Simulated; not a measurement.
The cell is the one relaxed in the Materials Project (mp-614603), not relaxed further here; entries there can be hypothetical.

CsI: DFT, PBE, PAW with the program's default frozen-core files, scalar-relativistic.

```yaml
crystal:
  lattice:
    - [0.0, 3.905081252, 3.905081252]
    - [3.905081252, 0.0, 3.905081252]
    - [3.905081252, 3.905081252, 0.0]
  atoms:
    - { symbol: Cs, position: [0.0, 0.0, 0.0] }
    - { symbol: I, position: [0.5, 0.5, 0.5] }
kpoints:
  mp_grid: { grid: [6, 6, 6] }
  band_path:
    path:
      - [0.0, 0.0, 0.0]
      - [0.5, 0.0, 0.5]
      - [0.625, 0.25, 0.625]
      - [0.375, 0.375, 0.75]
      - [0.0, 0.0, 0.0]
      - [0.5, 0.5, 0.5]
      - [0.5, 0.25, 0.75]
      - [0.5, 0.0, 0.5]
    npoints: 8
scf:
  occupations: { method: fermi_dirac, width: 0.03 }
hamiltonian:
  xc: pbe
  pseudopotentials: { kind: paw }
output:
  forces: true
  stress: true
  eigenvalues: true
  efg: { contact_densities: true }
  populations: true
  bader: true
  dos: { projected: true, de: 0.2, e_range: [-14, 8] }
```

Output:

```
I, Cs: output.efg is read without spin–orbit coupling, which moves field gradients at and beside such atoms by some per cent and up to a factor of two; PAW files take it under magnetization.noncollinear and magnetization.spin_orbit
Engine: dft
Pseudopotentials: kind: paw
Pseudopotential: Cs, paw, valence charge 9, recommended cutoff 420 eV (normal)
Pseudopotential: I, paw, valence charge 17, recommended cutoff 420 eV (normal)
Functional definition: PBE
  parameter kappa = 0.804
  parameter beta = 0.06672455060314922
  exchange = pbe_x(kappa = kappa, mu = beta*pi^2/3)
  correlation = pbe_c(beta = beta)
Crystal: 2 atoms, lattice volume = 119.102 Å³
Basis set: ecut = 420 eV, 2277 PW (Γ), exchange–correlation on 80×80×80 points (8 copies of the dense FFT grid, shifted against one another)
Bands: 17, of which v1, the nominal top of the filled ones, is band 13 counted from 1 (12 counted from 0)
Symmetry: 48 space group operations
Space group: Fm-3m (ITA 225), of the structure as read, at distance tolerance 4.9e-5 Å
k-points: 16 of 216
Non-local potential: Cs, projectors of the file, l = 0: 3, l = 1: 2, l = 2: 2, l = 3: 2
Non-local potential: I, projectors of the file, l = 0: 2, l = 1: 2, l = 2: 2, l = 3: 2
PAW form: soft (Blöchl's): semilocal exchange-correlation on the pseudo side does not see the compensation charge
PAW one-centre angular grid: Cs, 194 points (default); XC on 64 Gauss nodes
PAW one-centre angular grid: I, 590 points (default); XC on 64 Gauss nodes
Initial density: superposition of atomic densities (neutral atoms: chi_scale 0, normalization atom), corrected by the library's trained network
Initial wavefunctions: pseudopotential atomic-orbital guess
Functional: x = pbe(κ = 0.804, μ = 0.2195149727645171), c = pbe(β = 0.06672455060314922)
SCF iter   1: F=—  HF=-13186.814915 eV  |F-HF|=—  |Δ(HF+E_count)|=         —  Δρ=2.72e-4  dr2=9.64e-5  ethr=1.77e-3  ⟨swp⟩=8.2  Hψ=1608  notcnv=0
preconditioner: auto → none  [insulator: Δε(μ)=3.912 eV  Ē_g=10.750 eV  σ=0.030 eV  W_gap=1.00  n_scr=14 (ndim 8)  ℏωp=12.7 eV  f_vac=0.193  D(μ)=0.00/eV (n_scr^D=0)  ε∞_Penn≈2.4]
SCF iter   2: F=—  HF=-13186.815987 eV  |F-HF|=—  |Δ(HF+E_count)|=   1.07e-3  Δρ=2.01e-4  dr2=1.34e-4  ethr=3.71e-7  ⟨swp⟩=3.1  Hψ=768  notcnv=0
SCF iter   3: F=—  HF=-13186.816015 eV  |F-HF|=—  |Δ(HF+E_count)|=   2.77e-5  Δρ=1.10e-4  dr2=1.60e-5  ethr=3.71e-7  ⟨swp⟩=2.0  Hψ=384  notcnv=0
SCF iter   4: F=—  HF=-13186.816061 eV  |F-HF|=—  |Δ(HF+E_count)|=   4.63e-5  Δρ=5.70e-5  dr2=1.24e-5  ethr=6.17e-8  ⟨swp⟩=2.0  Hψ=397  notcnv=0
SCF iter   5: F=—  HF=-13186.816057 eV  |F-HF|=—  |Δ(HF+E_count)|=   4.67e-6  Δρ=1.54e-5  dr2=8.16e-7  ethr=4.76e-8  ⟨swp⟩=2.0  Hψ=324  notcnv=0
SCF iter   6: F=-13186.816056 eV  HF=-13186.816056 eV  |F-HF|=3.73e-8  |Δ(HF+E_count)|=   2.90e-7  Δρ=4.04e-6  dr2=4.10e-8  ethr=3.85e-10  ⟨swp⟩=4.8  Hψ=1386  notcnv=0
SCF 1 converged in 6 iterations: F = -13186.816056 eV  dr2 = 4.10e-8
  greatest PAW one-centre occupation: 0.999 electrons in one spin orbital (limit 2), on the I atom at site 1 (counted from 0), in its partial waves of l = 2
NSCF: frozen V_eff on 57 k-points
SCF converged after 6 iterations
Free energy (F): -13186.816056 eV
Harris-Foulkes:  -13186.816056 eV  (|F-HF|=3.73e-8)
Internal energy: -13186.816056 eV  (E = F + TS)
E sigma→0 (E₀):  -13186.816056 eV
Fermi energy:    3.768505 eV
--- Per-component energies (eV) ---
  E_band       = -481.818485
  E_kinetic    = 331.211379
  E_local      = -2741.761190  (includes V_loc(G=0)·N_el)
  E_nonlocal   = -60.022592
  E_hartree    = 1341.484812
  E_xc         = -302.679262
  E_vxc        = -255.393703  (∫ρ·V_xc dr)
  E_paw        = -9883.818954  (= ΣΔE_a)
  E_vpaw       = -438.809488  (= ΣTr[D̂ρ^β])
  E_aug_tail   = -0.000011  (compensation charges beyond the density's cutoff)
  E_ewald      = -1871.230238
  E_smearing   = -0.000000  (= −TS)
  E_closure    = -0.000000  (closes the sum)
  Σ components = -13186.816056   (vs F -13186.816056, Δ=0.00e0)
--- Forces (eV/Å), atoms counted from 1 ---
  atom   1  Cs    -0.00000000     0.00000000     0.00000000
  atom   2  I      0.00000000     0.00000000     0.00000000
  max |Σ_I F_I| component: 5.68e-29 eV/Å
--- Stress (GPa, compression-positive) ---
        0.149876       0.000000       0.000000
       -0.000000       0.149876      -0.000000
       -0.000000      -0.000000       0.149876
  P = ⅓ Tr σ = 0.1499 GPa (1.499 kbar)
--- PAW observables at the nuclei: V_zz in 10²¹ V/m², potentials from the cell's mean, atoms counted from 1 ---
  atom   1  Cs V_zz =    -0.000000   η = 0.0000   by run symmetry: forbidden
            electrostatic potential = -9371.200551 V   contact ρ = 1900603.759488 e/Å³
  atom   2  I  V_zz =    +0.000000   η = 0.0000   by run symmetry: forbidden
            electrostatic potential = -8885.055692 V   contact ρ = 1603914.616657 e/Å³
--- Band table (eV; the first three rows and the last of 16) ---
  k-point 0: bands = ["-40.7616", "-40.7616", "-40.7599", "-40.7599", "-40.7599", "-18.1618", "-8.4032", "-4.9622", "-4.9622", "-4.9622", "1.7811", "1.7811", "1.7811", "5.6868", "7.4593", "7.4593", "7.4593"]
  k-point 1: bands = ["-40.7616", "-40.7616", "-40.7599", "-40.7599", "-40.7599", "-18.1600", "-8.4130", "-4.9630", "-4.9630", "-4.9518", "1.5498", "1.6943", "1.6943", "6.2100", "7.4277", "7.7119", "7.7119"]
  k-point 2: bands = ["-40.7616", "-40.7616", "-40.7599", "-40.7599", "-40.7599", "-18.1563", "-8.4323", "-4.9647", "-4.9647", "-4.9312", "1.1758", "1.5338", "1.5338", "7.2077", "7.7211", "8.4179", "8.4179"]
  k-point 15: bands = ["-40.7616", "-40.7616", "-40.7599", "-40.7599", "-40.7599", "-18.1523", "-8.3882", "-5.0965", "-5.0493", "-4.9649", "1.4435", "1.5229", "1.6174", "6.8461", "8.2041", "8.2743", "8.8179"]
--- Löwdin populations: 2 sites ---
  site symbol       q [e]
     0     Cs      8.2669
     1      I     17.6738
  spilling = 0.002279 (of n_electrons = 26.000000)
--- Bader charges: 2 sites ---
  site symbol  charge [e]  shift [e]
     0     Cs      0.8088     0.0000
     1      I     -0.8088     0.0000
  estimated error of the sums over rays = 1.5e-4 e
```

populations.tsv:

```
# site	symbol	l	j	q
# orbitals = lowdin
# n_electrons = 26.000000
# spilling = 0.002279
0	Cs	0_5S	-	1.993377
0	Cs	0_6S	-	0.288698
0	Cs	1_5P	-	5.984847
1	I	0_5S	-	1.927666
1	I	1_5P	-	5.746253
1	I	2_4D	-	9.999903
```

bader_charges.tsv:

```
# site	symbol	x_ang	y_ang	z_ang	partial_charge_e	electrons	volume_ang3	relative_density_drop	shared_charge_e	partial_wave_shift_e
# quadrature_error_electrons = 1.5e-4
0	Cs	0.0000	0.0000	0.0000	0.80882	54.19118	43.75	-	0.80882	0.00000
1	I	3.9051	3.9051	3.9051	-0.80882	53.80882	65.41	-	-0.80882	0.00000
```

Time and hardware: the run behind this (2 atoms in its input) took 20 s (wall time) on one thread (processor not recorded). The program was a development build.
